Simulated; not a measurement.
Crystal: LuAl3.

```xyz
4
Lattice="4.1685 0.0000 0.0000 0.0000 4.1685 0.0000 0.0000 0.0000 4.1685" Properties=species:S:1:pos:R:3 pbc="T T T"
Lu    0.0000    0.0000    0.0000
Al    2.0843    0.0000    2.0843
Al    2.0843    2.0843    0.0000
Al    0.0000    2.0843    2.0843
```

The cell comes from a database or a generator and needn't be the stable form of this composition.

Base run:

| Item | Value |
| --- | --- |
| Program | unnamed code |
| Functional | PBEsol |
| Potentials or basis | all-electron LAPW, scalar-relativistic |
| Cutoff | 170 eV (chosen from the basis error) |
| Basis error allowed | 0.002 eV/atom |
| k mesh | 7 × 7 × 7 |
| Occupations | fermi-dirac, width 0.05 eV |
| Spin | no spin polarisation |

Its results: pressure -1.5 GPa.

Q: The run is repeated on the same cell with these changes: functional from PBEsol to r2SCAN. What comes out?

A: Pressure -0.6 GPa.

Wall time of the runs with 4 atoms in the input: PBEsol band structure, 9.8 s; r2SCAN band structure, 13 s. They ran on 2 threads of Arm Neoverse V1. This isn't a like-for-like benchmark. The hosts were shared, and the program was a development build.
